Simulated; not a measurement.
**ZrSe2: equation of state with r2SCAN**

The system is ZrSe2.

```
Zr Se
1.0
     3.79800    0.00000    0.00000
    -1.89900    3.28916    0.00000
     0.00000    0.00000    6.19200
Zr Se
1 2
Direct
  0.00000 0.00000 0.00000
  0.66667 0.33333 0.75000
  0.33333 0.66667 0.25000
```

```
Program             : unnamed code
Task                : equation of state
Functional          : r2SCAN
Potentials or basis : all-electron LAPW, scalar-relativistic
Basis error allowed : 0.002 eV/atom
k mesh              : 8 × 8 × 5
Occupations         : fermi-dirac, width 0.05 eV
Spin                : no spin polarisation
```

The equilibrium volume is 26.22 Å³/atom, the bulk modulus at fixed shape and positions is 81 GPa and the pressure derivative of the bulk modulus is 4.0.

Energy against volume, from the lowest point:
| volume (Å³/atom) | energy (meV/atom) |
| --- | --- |
| 24.237 | 43.32 |
| 24.753 | 22.91 |
| 25.268 | 9.31 |
| 25.784 | 1.89 |
| 26.300 | 0.00 |
| 26.815 | 3.21 |
| 27.331 | 10.99 |

All runs of the series together: 2.5 min on 2 threads of Intel(R) Xeon(R) Platinum 8375C CPU @ 2.90GHz (Ice Lake) (shared host).

Caveat: the cell was scaled at fixed shape and fractional positions, which overstates the stiffness of a crystal with free parameters, most of all of layers and chains.
